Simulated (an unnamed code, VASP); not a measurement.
**SiS2 in VASP and in the unnamed code**

The input INCAR:

```
SYSTEM = SiS2
ALGO     = Normal         ! electronic algorithm
EDIFF    = 1E-7           ! SCF threshold, eV
ENCUT    = 520            ! plane-wave cutoff, eV
GGA      = PE             ! functional
ISIF     = 2              ! what is computed and relaxed
ISMEAR   = -1             ! smearing method
LASPH    = .True.         ! aspherical terms in the spheres
LCHARG   = .False.        ! write CHGCAR
LREAL    = .False.        ! projectors in reciprocal space
LWAVE    = .False.        ! write WAVECAR
NBANDS   = 25             ! bands
NELM     = 80             ! most SCF steps
PREC     = Accurate       ! precision mode
SIGMA    = 0.05           ! smearing width, eV
```

Contents of KPOINTS:

```
k-points
0
Gamma
  7 7 7
  0 0 0
```

POSCAR

```
SiS2
1.0
   -2.7796146958      2.7796146958      4.3369798791
    2.7796146958     -2.7796146958      4.3369798791
    2.7796146958      2.7796146958     -4.3369798791
S Si
4 2
Direct
    0.6577890000      0.6228800000      0.5316950000
    0.3658390000      0.9070470000      0.0387410000
    0.8722380000      0.3421730000      0.9686900000
    0.0789160000      0.1200970000      0.4532380000
    0.0048580000     -0.0021300000      0.0020290000
    0.7411400000      0.2511060000      0.4908310000
```

input.yaml

```yaml
crystal:
  lattice:
    - [-2.7796146958, 2.7796146958, 4.3369798791]
    - [2.7796146958, -2.7796146958, 4.3369798791]
    - [2.7796146958, 2.7796146958, -4.3369798791]
  atoms:
    - { symbol: S, position: [0.657789, 0.62288, 0.531695] }
    - { symbol: S, position: [0.365839, 0.907047, 0.038741] }
    - { symbol: S, position: [0.872238, 0.342173, 0.96869] }
    - { symbol: S, position: [0.078916, 0.120097, 0.453238] }
    - { symbol: Si, position: [0.004858, -0.00213, 0.002029] }
    - { symbol: Si, position: [0.74114, 0.251106, 0.490831] }
hamiltonian:
  xc: pbe
  pseudopotentials: { kind: paw }
kpoints:
  mp_grid: { grid: [7, 7, 7] }
scf:
  occupations: { method: fermi_dirac, width: 0.05 }
output:
  forces: true
  stress: true
  eigenvalues: true
  write_density: true
  write_potential: true
  elf: true
  volumetric_format: npy
```

Change from the starting cell: atoms moved at random, drawn with an rms of 0.05 Å.

Alike in both runs: task single point; functional PBE; k mesh 7 × 7 × 7; occupations fermi-dirac, width 0.05 eV; no spin polarisation.

```csv
,VASP,unnamed code
version,VASP 6.6.1,unnamed code
potentials or method,"VASP PAW PBE potentials, release 64 (S, Si)",unnamed-code PAW
plane-wave cutoff (eV),520,420
valence electrons in the cell,32,32
```

The unnamed code gave:

```
gap on the k mesh at the Fermi level (eV)       : 3.25
least direct gap on the mesh (eV)               : 3.38
pressure (GPa)                                  : 3.6
largest component of the traceless stress (GPa) : 1.23
rms of the force components (eV/Å)              : 0.628
```

Which values does VASP return?

gap on the k mesh at the Fermi level (eV): 3.27; least direct gap on the mesh (eV): 3.41; pressure (GPa): 3.3; largest component of the traceless stress (GPa): 1.21; rms of the force components (eV/Å): 0.616.

Atom by atom the forces differ by 0.017 eV/Å (rms over components).

Caveats: an odd mesh through Γ misses points on the zone boundary, where band edges often lie (VASP); odd divisions of the mesh miss points on the zone boundary, where band edges often lie, so the gap on the mesh can be too wide (unnamed code).

Time and hardware:

|  | VASP | unnamed code |
| --- | --- | --- |
| wall time | not given | 32 s |
| run on | 1 core | 2 threads |
| processor | AMD EPYC 9R45 (Zen 5) | Arm Neoverse V1 |
| launch command | `mpirun -np 1 vasp_std > vasp.out` | `dft run input.yaml --threads 2 --pin off --max-ram 5120MiB --backend cpu --events-out ev --progress --plain --runs-dir out` |

Each time is that of a single run on a host shared with other jobs, which can slow it. A run may also have computed things that aren't shown. The unnamed code was a development build.
